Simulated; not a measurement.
# Cu3Sn: further runs on the relaxed cell

The task here is to estimate one member of a computed series from the others.

Program: an electronic-structure code. Level of theory: DFT PBE, scalar-relativistic, plane waves, PAW. These are calculated values, not measurements.

### Starting point

The structure is orthorhombic, space group Pmmn (No. 59). Conventional cell: a = 4.303 Å, b = 5.544 Å, c = 4.908 Å, α = 90.00°, β = 90.00°, γ = 90.00°. Cu (site symmetry mm2) has 6 Cu at 2.60 to 2.64 Å and 4 Sn at 2.78 Å as nearest neighbours. Around Cu (site symmetry m) lie 7 Cu at 2.60 to 2.82 Å and 4 Sn at 2.74 to 2.81 Å. Sn (site symmetry mm2) is surrounded by 12 Cu at 2.74 to 2.81 Å.

Structure file:

```
Cu Sn
1.0
     4.30316    0.00000    0.00000
     0.00000    5.54399    0.00000
     0.00000    0.00000    4.90756
Cu Sn
6 2
Direct
  0.50000 0.00000 0.29292
  0.00000 0.50000 0.70708
  0.00000 0.24576 0.15295
  0.00000 0.75424 0.15295
  0.50000 0.74576 0.84705
  0.50000 0.25424 0.84705
  0.00000 0.00000 0.65287
  0.50000 0.50000 0.34713
```

It is the result of an earlier relaxation at this level (volume 14.63 Å³/atom; gap on the mesh: none (metal)).

The first run:

input.yaml reads:

```yaml
crystal:
  lattice:
    - [4.303161721, 0.0, 0.0]
    - [0.0, 5.5439854279, 0.0]
    - [0.0, 0.0, 4.9075598163]
  atoms:
    - { symbol: Cu, position: [0.5, 0.0, 0.2929202253] }
    - { symbol: Cu, position: [0.0, 0.5, 0.7070797747] }
    - { symbol: Cu, position: [0.0, 0.2457640889, 0.1529450489] }
    - { symbol: Cu, position: [0.0, 0.7542359111, 0.1529450489] }
    - { symbol: Cu, position: [0.5, 0.7457640889, 0.8470549511] }
    - { symbol: Cu, position: [0.5, 0.2542359111, 0.8470549511] }
    - { symbol: Sn, position: [0.0, 0.0, 0.6528666495] }
    - { symbol: Sn, position: [0.5, 0.5, 0.3471333505] }
basis:
  ecutwfc: 420
kpoints:
  mp_grid: { grid: [8, 8, 8] }
hamiltonian:
  xc: pbesol
scf:
  occupations: { method: gaussian, width: 0.1 }
output:
  forces: true
  stress: true
  eigenvalues: true
relax:
  adjacent_minimum: "off"
  f_tol: 0.005
  max_steps: 50
  cell: { stress_tol: 0.05 }
```

The run is started by

```
$ dft run input.yaml --threads 4 --pin off --max-ram 10240MiB --backend cpu --events-out ev --progress --plain --runs-dir out
```

Among the steps run: The cell under PBEsol; Relaxing with PBE+D3(BJ); Relaxing with LDA; The cell under r2SCAN.

One of the session's tables, all rows but one given; the rest of the session is left out.

It belongs to the step «Relaxed cells side by side». 

```
functional  a (Å)  b (Å)  c (Å)  volume (Å³/atom)
       PBE  4.303  5.544  4.908             14.63
    PBEsol  4.238  5.445  4.796             13.83
PBE+D3(BJ)      ?      ?      ?                 ?
       LDA  4.175  5.383  4.756             13.36
    r2SCAN  4.268  5.483  4.799             14.04
```

Q: Estimate the row for PBE+D3(BJ) from the others.

**Answer.** a (Å): 4.265; b (Å): 5.445; c (Å): 4.767; volume (Å³/atom): 13.84. In the column «a (Å)» it lies between PBEsol (4.238) and r2SCAN (4.268).

Wall time of the runs with 8 atoms in the input, where recorded: PBE+D3(BJ) cell relaxation, 2.3 min; PBEsol cell relaxation, 2.4 min; LDA cell relaxation, 2.7 min; PBE cell relaxation, 3.6 min; r2SCAN cell relaxation, 4.9 min. They ran on 4 threads of Arm Neoverse V1. Each time covers all that its run computed. The hosts were shared, so the times are rough. The program was a development build.
